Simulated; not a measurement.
# Ca3SiO5 — ⁴³Ca NMR of the central transition

Cell: a Materials Project structure (computed, not necessarily an observed phase), atoms as given.

Space group R3m:H (No. 160); a = 7.1798, c = 25.4651 Å, γ = 120.00°.

```csv
site,Wyckoff,site symmetry,x,y,z
Ca1,9b,.m,0.8332,0.1668,0.6648
Ca3,9b,.m,0.6992,0.8496,0.5545
Ca4,9b,.m,0.8497,0.6993,0.4425
Si10,3a,3m,0.0000,0.0000,0.7786
Si11,3a,3m,0.0000,0.0000,0.9926
Si12,3a,3m,0.0000,0.0000,0.2137
O13,3a,3m,0.0000,0.0000,0.9271
O14,9b,.m,0.4184,0.2092,0.5699
O15,9b,.m,0.2078,0.7922,0.4657
O16,3a,3m,0.0000,0.0000,0.7143
O19,9b,.m,0.4163,0.2081,0.3481
O20,3a,3m,0.0000,0.0000,0.1479
O23,3a,3m,0.0000,0.0000,0.4997
O25,3a,3m,0.0000,0.0000,0.6140
O26,3a,3m,0.0000,0.0000,0.3842
```

One atom of each set is listed; the run and its k-mesh use a cell of 27 atoms with edges of 9.45, 9.45, 9.45 Å.

Computed with an electronic-structure code: DFT, PBE, plane waves and PAW, scalar-relativistic, 420 eV cutoff, Γ-centred 4×4×4 k-points, Fermi–Dirac smearing 0.02 eV.

⁴³Ca has I = 7/2 and Q = -40.80 mb (Pyykkö 2018); at 28.2 T its Larmor frequency is ν₀ = 80.9 MHz. Only the quadrupole interaction is simulated: positions count from each site's isotropic chemical shift, and J coupling is left out, as are shift anisotropy and dipolar coupling, which fast spinning averages.

Task: Give C_Q, η, the quadrupolar product P_Q = |C_Q|(1 + η²/3)^½, the second-order isotropic shift and the breadth of the pattern (fast magic-angle spinning) for each Ca site.

Result: 

| site | first shell | C_Q (MHz) | η | P_Q (MHz) | δ_QIS (ppm) | breadth (kHz) |
| --- | --- | --- | --- | --- | --- | --- |
| Ca1 | 6 O at 2.41–2.47 Å | 3.03 | 0.45 | 3.13 | -3.81 | 0.714 |
| Ca3 | 6 O at 2.33–2.49 Å | 1.33 | 0.43 | 1.37 | -0.732 | 0.137 |
| Ca4 | 6 O at 2.37–2.51 Å | 1.69 | 0.05 | 1.69 | -1.12 | 0.197 |

δ_QIS = −(ν_Q²/30ν₀²)[I(I+1) − 3/4](1 + η²/3) × 10⁶ ppm with ν_Q = 3|C_Q|/[2I(2I−1)]; it falls as 1/B₀² in ppm, and the breadth as 1/B₀ in kHz.

The run took 1.7 min of wall time (1.7 min of CPU time) and 0.88 GiB at its peak, on 1 thread of Arm Neoverse V2 (aarch64; 8 cores open to the job, memory cap 2.5 GiB, no GPU), a shared host with a load of 0.5 a core.
